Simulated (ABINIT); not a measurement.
TiAu in ABINIT: convergence with pawecutdg

Input of the first run (pawecutdg 20.6); the others differ in this setting and in those tied to it:

Contents of run.abi:

```
# Pseudopotentials
pp_dirpath "./"
pseudos "Au.GGA_PBE-JTH.xml, Ti.GGA_PBE-JTH.xml"

# Structure
acell 3*1.0
rprim
     6.1491688095     0.0000000000     0.0000000000
     0.0000000000     6.1491688095     0.0000000000
     0.0000000000     0.0000000000     6.1491688095
ntypat 2
znucl 79 22
natom 2
typat 1 2
xred
     0.0000000000     0.0000000000     0.0000000000
     0.5000000000     0.5000000000     0.5000000000

# Plane-wave basis
ecut 20.0
pawecutdg 20.6
pawxcdev 0

# k points
kptopt 1
ngkpt 8 8 8
nshiftk 1
shiftk 0.0 0.0 0.0

# Exchange and correlation
ixc 11

# Bands and occupations
nband 16
occopt 6
tsmear 0.05 eV

# SCF cycle
nstep 100
tolvrs 1.0e-9

# Output
iomode 3
prtwf 0
prtden 0
prteig 0
prtebands 0
```

Potentials or basis: JTH PAW PBE v2.0.

Launch:

```console
$ abinit run.abi > log 2>&1
```

Measurements of this composition are mostly on another form, of space group No. 51.

Hardware: 1 thread of AMD EPYC 7B13 (Zen 3), on a shared host.

Question: The values tried are 20.6, 24, 30, 36, 44, 54, 66, loosest first. From which on does the energy stay within 1 meV/atom of the tightest run that finished?

Answer: From 24 on.

```csv
pawecutdg,energy less the tightest run (meV/atom),pressure (GPa),SCF cycles,CPU time (s),peak memory (GiB)
20.6,2.26,1.02,31,39,0.1
24,0.38,1.11,30,37,0.1
30,0.89,1.18,25,32,0.11
36,0.42,1.10,23,30,0.11
44,0.22,1.15,28,38,0.12
54,0.13,1.10,25,34,0.13
66,0.00,1.13,25,32,0.14
```

Against the tightest run, the pressure stays within 0.1 GPa from 24 on. The tightest run that finished is the yardstick and may itself not be fully converged.

The run has no spin-orbit coupling, so splittings on Au are missing.
